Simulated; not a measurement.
**Cutoff convergence: NbFeO4**

System: NbFeO₄, a cell derived from the structure in space group 12 by a strain and random displacements, 12 atoms in the cell.

```xyz
12
Lattice="0.0339 -3.7773 -0.0020 -6.2147 1.9440 -0.0259 1.9730 -0.0212 -6.3623" Properties=species:S:1:pos:R:3 pbc="T T T"
Fe   -2.9016    0.4565   -6.0083
Fe   -2.2710   -1.4631   -3.2925
Nb   -4.9374    0.4287   -3.1399
Nb   -0.3707   -1.5011   -6.1304
O    -2.7848    0.4249   -3.7899
O    -2.4203   -1.5263   -5.7031
O    -0.9208    0.3637   -5.9340
O    -4.4222   -1.5025   -3.4760
O     1.4283   -1.5573   -5.3959
O    -0.5205   -1.5444   -3.7345
O    -5.1514    0.4302   -1.4195
O    -2.2046   -1.4509   -1.5962
```

Level of theory: PBE, plane waves, PAW datasets (generated soft set 1) (development build).

k-mesh 3×2×2 Γ-centred; Fermi–Dirac smearing of 0.15 eV; starting moments Fe1 4, Fe2 -4 μB.

At 700 eV the pressure at a fixed basis is 10.21 GPa. Another run of the series gave -80.64 GPa at a fixed basis and an energy +1352.6 meV/atom from the top run.

(1) Which cutoff did it use?
A. 560 eV
B. 340 eV
C. 480 eV
D. 400 eV
E. 310 eV
F. 250 eV
G. 370 eV
H. 420 eV
I. 280 eV

Results:

(1) F. The series:

| cutoff (eV) | E − E(top) (meV/atom) | pressure at fixed basis (GPa) | corrected pressure (GPa) | rms force change (meV/Å) |
| --- | --- | --- | --- | --- |
| 250 | 1352.6 | -80.64 | 8.82 | 404.0 |
| 280 | 526.7 | -31.91 | 9.44 | 132.5 |
| 310 | 192.4 | -7.87 | 10.00 | 61.1 |
| 340 | 66.1 | 3.06 | 10.12 | 23.7 |
| 370 | 21.5 | 7.62 | 10.18 | 8.0 |
| 400 | 7.1 | 9.35 | 10.22 | 3.3 |
| 420 | 3.6 | 9.82 | 10.23 | 2.2 |
| 480 | 1.1 | 10.18 | 10.23 | 1.7 |
| 560 | 0.4 | 10.19 | 10.22 | 1.0 |
| 700 | 0.0 | 10.21 | 10.21 | 0.0 |

The k-mesh is coarse, so these values belong to this mesh and can lie far from the converged ones. One magnetic order was tried; another may lie lower.
